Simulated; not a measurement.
# ZnCdS2 (P3m1): reference runs

Reference runs on ZnCdS2: the cell as given and a disturbed copy.

Program: an electronic-structure code. These are calculated values, not measurements. Logs are shortened: lines on timing, memory, paths and dates and some standing lists are left out, and cuts for length are marked.

## 1. The crystal as given

The structure is trigonal, space group P3m1 (No. 156). Conventional cell: a = 4.011 Å, b = 4.011 Å, c = 6.631 Å, α = 90.00°, β = 90.00°, γ = 120.00°. Cd (site symmetry 3m) has 4 S at 2.52 to 2.56 Å as nearest neighbours. Around Zn (site symmetry 3m) lie 4 S at 2.35 to 2.42 Å. Around S (site symmetry 3m) lie 1 Zn at 2.35 Å and 3 Cd at 2.52 Å. S (site symmetry 3m) is surrounded by 3 Zn at 2.42 Å and 1 Cd at 2.56 Å.

The cell comes from a database or a generator and needn't be the stable form of this composition.

## 2. Single point, PBE

File input.yaml:

```yaml
crystal:
  lattice:
    - [4.0108016349, 0.0, 0.0]
    - [-2.0054008175, 3.4734561054, 0.0]
    - [0.0, 0.0, 6.630601]
  atoms:
    - { symbol: Cd, position: [0.3333333333, 0.6666666667, 0.505625] }
    - { symbol: Zn, position: [0.0, 0.0, 0.999764] }
    - { symbol: S, position: [0.0, 0.0, 0.354598] }
    - { symbol: S, position: [0.3333333333, 0.6666666667, 0.892013] }
hamiltonian:
  xc: pbe
  pseudopotentials: { kind: paw }
kpoints:
  mp_grid: { grid: [8, 8, 4] }
scf:
  occupations: { method: fermi_dirac, width: 0.05 }
output:
  forces: true
  stress: true
  eigenvalues: true
```

Potentials or basis: built-in PAW.

Run with:

```
$ dft run input.yaml --threads 2 --pin off --max-ram 5120MiB --backend cpu --events-out ev --progress --plain --runs-dir out
```

Log:

```text
Warning: RAYON_NUM_THREADS=2 ignored (pool sized by the plan → 2); use --threads N
Engine: dft, x86_64-unknown-linux-gnu
Pseudopotentials: kind: paw
Pseudopotential: Cd, paw, valence charge 20, recommended cutoff 420 eV (normal), Cd.paw
Pseudopotential: Zn, paw, valence charge 12, recommended cutoff 420 eV (normal), Zn.paw
Pseudopotential: S, paw, valence charge 6, recommended cutoff 420 eV (normal), S.paw
Functional definition: PBE
  parameter kappa = 0.804
  parameter beta = 0.06672455060314922
  exchange = pbe_x(kappa = kappa, mu = beta*pi^2/3)
  correlation = pbe_c(beta = beta)
Crystal: 4 atoms, lattice volume = 92.373 Å³
Basis set: ecut = 420 eV, 1799 PW (Γ), exchange–correlation on 54×54×90 points (8 copies of the dense FFT grid, shifted against one another)
Bands: 27, of which v1, the nominal top of the filled ones, is band 22 counted from 1 (21 counted from 0)
Symmetry: 6 space group operations
Space group: P3m1 (ITA 156), of the structure as read, at distance tolerance 4.5e-5 Å
k-points: 35 of 256 (time reversal used)
Non-local potential: Cd, projectors of the file, l = 0: 3, l = 1: 2, l = 2: 2, l = 3: 1
Non-local potential: Zn, projectors of the file, l = 0: 2, l = 1: 2, l = 2: 3, l = 3: 1
Non-local potential: S, projectors of the file, l = 0: 2, l = 1: 2, l = 2: 2
PAW form: soft (Blöchl's): semilocal exchange-correlation on the pseudo side does not see the compensation charge
PAW one-centre angular grid: Cd, 590 points (default); XC on 64 Gauss nodes
PAW one-centre angular grid: Zn, 590 points (default); XC on 64 Gauss nodes
PAW one-centre angular grid: S, 110 points (default); XC on 64 Gauss nodes
Initial density: superposition of atomic densities (neutral atoms: chi_scale 0, normalization atom), corrected by the library's trained network
Initial wavefunctions: pseudopotential atomic-orbital guess
Functional: x = pbe(κ = 0.804, μ = 0.2195149727645171), c = pbe(β = 0.06672455060314922)
SCF iter   1: F=—  HF=-13380.432847 eV  |F-HF|=—  |Δ(HF+E_count)|=         —  Δρ=6.59e-4  dr2=8.60e-4  ethr=1.77e-3  ⟨swp⟩=5.8  Hψ=3950  notcnv=0
preconditioner: auto → Resta (q_TF=auto, 2.411 Å⁻¹)  ε∞=5.5  [insulator: Δε(μ)=1.292 eV  Ē_g=10.970 eV  σ=0.050 eV  W_gap=1.00  n_scr=22 (ndim 8)  ℏωp=23.2 eV  f_vac=0.087  D(μ)=0.00/eV (n_scr^D=0)  ε∞_Penn≈5.5]
SCF iter   2: F=—  HF=-13380.433974 eV  |F-HF|=—  |Δ(HF+E_count)|=   1.13e-3  Δρ=4.41e-4  dr2=3.28e-4  ethr=1.95e-6  ⟨swp⟩=2.3  Hψ=2003  notcnv=0
SCF iter   3: F=—  HF=-13380.434027 eV  |F-HF|=—  |Δ(HF+E_count)|=   5.25e-5  Δρ=2.87e-4  dr2=9.04e-5  ethr=7.45e-7  ⟨swp⟩=2.0  Hψ=1303  notcnv=0  defer=2
SCF iter   4: F=—  HF=-13380.434038 eV  |F-HF|=—  |Δ(HF+E_count)|=   1.12e-5  Δρ=1.20e-4  dr2=2.14e-5  ethr=2.05e-7  ⟨swp⟩=2.0  Hψ=1297  notcnv=0  defer=2
SCF iter   5: F=—  HF=-13380.434036 eV  |F-HF|=—  |Δ(HF+E_count)|=   1.76e-6  Δρ=5.77e-5  dr2=6.24e-6  ethr=4.86e-8  ⟨swp⟩=2.0  Hψ=1256  notcnv=0  defer=2
SCF iter   6: F=—  HF=-13380.434037 eV  |F-HF|=—  |Δ(HF+E_count)|=   7.79e-7  Δρ=1.54e-5  dr2=4.48e-7  ethr=1.42e-8  ⟨swp⟩=2.0  Hψ=1280  notcnv=0  defer=2
SCF iter   7: F=-13380.434037 eV  HF=-13380.434037 eV  |F-HF|=4.17e-8  |Δ(HF+E_count)|=   3.58e-7  Δρ=6.38e-6  dr2=4.17e-8  ethr=2.27e-10  ⟨swp⟩=7.8  Hψ=4366  notcnv=0
SCF 1 converged in 7 iterations: F = -13380.434037 eV  dr2 = 4.17e-8
SCF converged after 7 iterations
Free energy (F): -13380.434037 eV
Harris-Foulkes:  -13380.434037 eV  (|F-HF|=4.17e-8)
Internal energy: -13380.434037 eV  (E = F + TS)
E sigma→0 (E₀):  -13380.434037 eV
Entropy (-TS):   -0.000000 eV (-0.000 meV/atom)
Fermi energy:    6.701970 eV
--- Per-component energies (eV) ---
  E_band       = -519.556544
  E_kinetic    = 848.312349
  E_local      = -6224.746258  (includes V_loc(G=0)·N_el)
  E_nonlocal   = 705.708610
  E_hartree    = 2773.917269
  E_xc         = -507.184205
  E_vxc        = -447.182364  (∫ρ·V_xc dr)
  E_paw        = -7113.329241  (= ΣΔE_a)
  E_vpaw       = -949.489769  (= ΣTr[D̂ρ^β])
  E_aug_tail   = -0.000341  (compensation charges beyond the density's cutoff)
  E_ewald      = -3863.112222
  E_smearing   = -0.000000  (= −TS)
  E_closure    = 0.000000  (closes the sum)
  Σ components = -13380.434037   (vs F -13380.434037, Δ=0.00e0)
--- Forces (eV/Å), atoms counted from 1 ---
  atom   1  Cd    -0.00000000     0.00000000     0.00429344
  atom   2  Zn     0.00000000    -0.00000000     0.00758205
  atom   3  S      0.00000000    -0.00000000     0.02084676
  atom   4  S      0.00000000     0.00000000    -0.03273136
  max |Σ_I F_I| component: 9.11e-6 eV/Å
--- Stress (GPa, compression-positive) ---
       -0.195306       0.000000       0.000000
        0.000000      -0.195306      -0.000000
        0.000000      -0.000000      -0.233246
  P = ⅓ Tr σ = -0.2080 GPa (-2.080 kbar)
--- Band table (eV; the first three rows and the last of 35) ---
  k-point 0: bands = ["-95.2934", "-56.3690", "-56.3690", "-56.3594", "-6.5694", "-5.9064", "-1.6276", "-1.6276", "-1.3968", "-1.2392", "-1.2392", "-0.1491", "-0.1491", "0.1417", "0.1731", "0.1731", "1.2906", "5.0961", "5.0961", "5.7942", "6.0150", "6.0150", "7.3266", "8.9211", "12.2609", "12.2609", "12.4057"]
  k-point 1: bands = ["-95.2934", "-56.3690", "-56.3690", "-56.3594", "-6.4971", "-5.9883", "-1.6279", "-1.6279", "-1.4725", "-1.2404", "-1.2404", "-0.1486", "-0.1486", "-0.0378", "0.1728", "0.1728", "1.9570", "4.7774", "5.1801", "5.1801", "5.9148", "5.9148", "8.1735", "9.0465", "11.9236", "12.3221", "12.3221"]
  k-point 2: bands = ["-95.2934", "-56.3690", "-56.3690", "-56.3594", "-6.3873", "-6.1080", "-1.6281", "-1.6281", "-1.5436", "-1.2415", "-1.2415", "-0.1480", "-0.1480", "-0.1383", "0.1725", "0.1725", "3.2015", "3.3702", "5.2958", "5.2958", "5.7830", "5.7830", "8.6806", "9.3337", "11.5013", "12.4242", "12.4242"]
  k-point 34: bands = ["-95.2934", "-56.3696", "-56.3694", "-56.3593", "-5.8245", "-5.7791", "-1.5193", "-1.3695", "-1.3016", "-1.2382", "-0.9204", "-0.0315", "0.0490", "0.1283", "0.1608", "0.3751", "1.4951", "2.0307", "3.3087", "3.8174", "4.6606", "4.8260", "10.0317", "10.2901", "11.8202", "11.9829", "12.6551"]
```

Run time: 2.9 s. Hardware: 2 threads of AMD EPYC 7B13 (Zen 3), shared host; peak memory 0.44 GiB.

What came out:

| Quantity | Value |
| --- | --- |
| Free energy | -13380.4340 eV |
| Pressure | -0.2 GPa |
| Largest force | 0.033 eV/Å |
| Band gap on the k mesh | 1.31 eV, direct |

Forces on the atoms (eV/Å):
```
Cd   0.000  0.000  0.004
Zn   0.000  0.000  0.008
S    0.000  0.000  0.021
S    0.000  0.000 -0.033
```

## 3. Single point, PBE (atoms moved at random, drawn with an rms of 0.05 Å)

File input.yaml:

```yaml
crystal:
  lattice:
    - [4.0108016349, 0.0, 0.0]
    - [-2.0054008175, 3.4734561054, 0.0]
    - [0.0, 0.0, 6.630601]
  atoms:
    - { symbol: Cd, position: [0.329544, 0.674159, 0.49581] }
    - { symbol: Zn, position: [-0.00436, 0.007633, 1.003049] }
    - { symbol: S, position: [0.001187, 0.001708, 0.353102] }
    - { symbol: S, position: [0.331458, 0.668003, 0.885312] }
hamiltonian:
  xc: pbe
  pseudopotentials: { kind: paw }
kpoints:
  mp_grid: { grid: [8, 8, 4] }
scf:
  occupations: { method: fermi_dirac, width: 0.05 }
output:
  forces: true
  stress: true
  eigenvalues: true
  write_density: true
  write_potential: true
  elf: true
  volumetric_format: npy
```

Potentials or basis: built-in PAW.

Run with:

```
$ dft run input.yaml --threads 2 --pin off --max-ram 5120MiB --backend cpu --events-out ev --progress --plain --runs-dir out
```

Log:

```text
Warning: RAYON_NUM_THREADS=2 ignored (pool sized by the plan → 2); use --threads N
[... 10 set-up lines as earlier in the session ...]
Crystal: 4 atoms, lattice volume = 92.373 Å³
Basis set: ecut = 420 eV, 1799 PW (Γ), exchange–correlation on 54×54×90 points (8 copies of the dense FFT grid, shifted against one another)
Bands: 27, of which v1, the nominal top of the filled ones, is band 22 counted from 1 (21 counted from 0)
Symmetry: 1 space group operations
Space group: P1 (ITA 1), of the structure as read, at distance tolerance 4.5e-5 Å
k-points: 132 of 256 (time reversal used)
[... 10 set-up lines as earlier in the session ...]
SCF iter   1: F=—  HF=-13380.411504 eV  |F-HF|=—  |Δ(HF+E_count)|=         —  Δρ=6.58e-4  dr2=6.89e-4  ethr=1.77e-3  ⟨swp⟩=5.8  Hψ=14809  notcnv=0
preconditioner: auto → Resta (q_TF=auto, 2.411 Å⁻¹)  ε∞=5.4  [insulator: Δε(μ)=1.380 eV  Ē_g=10.990 eV  σ=0.050 eV  W_gap=1.00  n_scr=22 (ndim 8)  ℏωp=23.2 eV  f_vac=0.090  D(μ)=0.00/eV (n_scr^D=0)  ε∞_Penn≈5.4]
SCF iter   2: F=—  HF=-13380.412684 eV  |F-HF|=—  |Δ(HF+E_count)|=   1.18e-3  Δρ=4.21e-4  dr2=2.38e-4  ethr=1.57e-6  ⟨swp⟩=2.7  Hψ=8408  notcnv=0
SCF iter   3: F=—  HF=-13380.412750 eV  |F-HF|=—  |Δ(HF+E_count)|=   6.60e-5  Δρ=2.25e-4  dr2=5.46e-5  ethr=5.40e-7  ⟨swp⟩=2.0  Hψ=5329  notcnv=0
SCF iter   4: F=—  HF=-13380.412768 eV  |F-HF|=—  |Δ(HF+E_count)|=   1.87e-5  Δρ=1.03e-4  dr2=1.55e-5  ethr=1.24e-7  ⟨swp⟩=2.0  Hψ=4884  notcnv=0
SCF iter   5: F=—  HF=-13380.412768 eV  |F-HF|=—  |Δ(HF+E_count)|=   4.65e-7  Δρ=5.24e-5  dr2=5.03e-6  ethr=3.53e-8  ⟨swp⟩=2.0  Hψ=4746  notcnv=0
SCF iter   6: F=—  HF=-13380.412769 eV  |F-HF|=—  |Δ(HF+E_count)|=   1.15e-6  Δρ=1.40e-5  dr2=3.47e-7  ethr=1.14e-8  ⟨swp⟩=2.0  Hψ=5046  notcnv=0
SCF iter   7: F=-13380.412769 eV  HF=-13380.412769 eV  |F-HF|=2.94e-8  |Δ(HF+E_count)|=   2.64e-7  Δρ=5.92e-6  dr2=3.65e-8  ethr=2.27e-10  ⟨swp⟩=11.3  Hψ=26135  notcnv=0
SCF 1 converged in 7 iterations: F = -13380.412769 eV  dr2 = 3.65e-8
SCF converged after 7 iterations
Free energy (F): -13380.412769 eV
Harris-Foulkes:  -13380.412769 eV  (|F-HF|=2.94e-8)
Internal energy: -13380.412769 eV  (E = F + TS)
E sigma→0 (E₀):  -13380.412769 eV
Entropy (-TS):   -0.000000 eV (-0.000 meV/atom)
Fermi energy:    6.701534 eV
--- Per-component energies (eV) ---
  E_band       = -520.195890
  E_kinetic    = 848.514426
  E_local      = -6238.016109  (includes V_loc(G=0)·N_el)
  E_nonlocal   = 705.714499
  E_hartree    = 2780.168770
  E_xc         = -507.269499
  E_vxc        = -447.296520  (∫ρ·V_xc dr)
  E_paw        = -7113.318796  (= ΣΔE_a)
  E_vpaw       = -949.456326  (= ΣTr[D̂ρ^β])
  E_aug_tail   = -0.000343  (compensation charges beyond the density's cutoff)
  E_ewald      = -3856.205717
  E_smearing   = -0.000000  (= −TS)
  E_closure    = 0.000000  (closes the sum)
  Σ components = -13380.412769   (vs F -13380.412769, Δ=0.00e0)
--- Forces (eV/Å), atoms counted from 1 ---
  atom   1  Cd     0.19310444    -0.12258770     0.32179083
  atom   2  Zn     0.07221930    -0.07241046    -0.35996598
  atom   3  S     -0.20317133     0.12275399    -0.05197634
  atom   4  S     -0.06215192     0.07224440     0.09015978
  max |Σ_I F_I| component: 8.29e-6 eV/Å
--- Stress (GPa, compression-positive) ---
        0.350599      -0.359571       0.332437
       -0.359571      -0.020274      -0.239032
        0.332437      -0.239032       0.000069
  P = ⅓ Tr σ = 0.1101 GPa (1.101 kbar)
--- Band table (eV; the first three rows and the last of 132) ---
  k-point 0: bands = ["-95.3566", "-56.4337", "-56.4334", "-56.4219", "-6.5857", "-5.9185", "-1.7570", "-1.7225", "-1.4463", "-1.3036", "-1.3003", "-0.0585", "-0.0404", "0.1772", "0.2346", "0.2358", "1.2802", "5.1370", "5.1688", "5.8034", "5.9754", "5.9760", "7.3668", "8.9235", "12.2887", "12.3628", "12.3848"]
  k-point 1: bands = ["-95.3566", "-56.4337", "-56.4334", "-56.4219", "-6.5176", "-5.9951", "-1.7573", "-1.7227", "-1.5251", "-1.3047", "-1.3014", "-0.0584", "-0.0408", "-0.0022", "0.2344", "0.2356", "1.9466", "4.7865", "5.2289", "5.2708", "5.8561", "5.8691", "8.2500", "9.0220", "11.9278", "12.3558", "12.4397"]
  k-point 2: bands = ["-95.3566", "-56.4337", "-56.4334", "-56.4219", "-6.4191", "-6.1022", "-1.7576", "-1.7229", "-1.5987", "-1.3057", "-1.3024", "-0.1029", "-0.0581", "-0.0393", "0.2342", "0.2355", "3.1155", "3.4526", "5.3697", "5.4582", "5.6520", "5.7138", "8.8289", "9.2400", "11.5482", "12.4677", "12.6051"]
  k-point 131: bands = ["-95.3566", "-56.4342", "-56.4338", "-56.4218", "-6.0462", "-5.6715", "-1.5559", "-1.5400", "-1.3507", "-1.2414", "-1.0828", "0.0201", "0.0449", "0.1660", "0.2692", "0.3620", "1.5481", "1.7296", "4.3583", "4.4551", "4.6640", "4.7397", "9.1736", "9.5683", "10.9187", "11.6796", "14.1071"]
```

rho_z.tsv:

```text
# z_ang	rho[e/angstrom^3]
# format = dft-planar-average/11
# lattice	4.010801635	0.000000000	0.000000000
# lattice	-2.005400817	3.473456105	0.000000000
# lattice	0.000000000	0.000000000	6.630601000
# sites	4
# site	48	-0.030223396	2.341661695	3.287518282
# site	30	-0.032794320	0.026512890	6.650817702
# site	16	0.001335597	0.005932663	2.341278474
# site	16	-0.010201474	2.320279099	5.870150633
0.000000	1.288357e0
0.147347	1.093366e0
0.294693	6.787368e-1
0.442040	3.598286e-1
0.589387	2.014183e-1
0.736733	1.310800e-1
[... 37 lines left out ...]
6.335908	7.546041e-1
6.483254	1.090849e0
```

Wall time 13 s (2 threads of AMD EPYC 7B13 (Zen 3), shared host); peak memory 0.59 GiB.

What came out:

```
Free energy            : -13380.4128 eV
Pressure               : 0.1 GPa
Largest force          : 0.395 eV/Å
Band gap on the k mesh : 1.39 eV, direct
```

Forces in eV/Å, atoms in the order of the input:
```
Cd   0.193 -0.123  0.322
Zn   0.072 -0.072 -0.360
S   -0.203  0.123 -0.052
S   -0.062  0.072  0.090
```
